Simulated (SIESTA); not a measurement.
SiO2:

```
Si O
1.0
     4.91656    0.00000    0.00000
    -2.45828    4.25786    0.00000
     0.00000    0.00000    5.43163
Si O
3 6
Cartesian
  2.3049 0.0000 3.6211
  1.3058 2.2618 0.0000
  -1.1524 1.9961 1.8105
  3.2409 0.6154 2.4561
  2.7632 2.4989 0.6455
  1.3708 1.1435 4.2666
  0.3049 1.7589 1.1650
  0.7826 3.6424 4.7861
  -1.0875 3.1144 2.9756
```

The cell comes from a database or a generator and needn't be the stable form of this composition.

Base run:

| Property | Result |
| --- | --- |
| Program | SIESTA 5.4.2 |
| Functional | RPBE |
| Potentials or basis | PseudoDojo 0.4 standard (PBE files) |
| Basis | DZP (energy shift 0.003 Ry) |
| Grid cutoff | 800 Ry |
| Energy shift | 0.003 Ry |
| k mesh | 6 × 6 × 5 |
| Occupations | fermi-dirac, width 0.05 eV |
| Spin | no spin polarisation |

Its results: band gap on the k mesh 6.22 eV, indirect (least direct gap 6.53 eV); pressure 9.2 GPa; largest force 0.662 eV/Å.

Problem. The run is repeated on the same cell with these changes: functional from RPBE to LDA; potentials or basis from PseudoDojo 0.4 standard (PBE files) to PseudoDojo 0.4 standard (LDA files). What comes out?

Solution. Band gap on the k mesh 5.88 eV, indirect (least direct gap 6.20 eV); pressure -0.8 GPa; largest force 0.245 eV/Å.

Caveats: the basis of atomic orbitals isn't converged, which shifts pressures, moduli and gaps; the potentials were made for another functional, which shifts forces and pressure (some runs).

Wall-clock times with 9 atoms in the input: LDA band structure, 1.9 min; RPBE band structure, 2 min. They ran on one thread of AMD EPYC 7R43 (Zen 3). This isn't a like-for-like benchmark. The hosts were shared, so the times are rough.
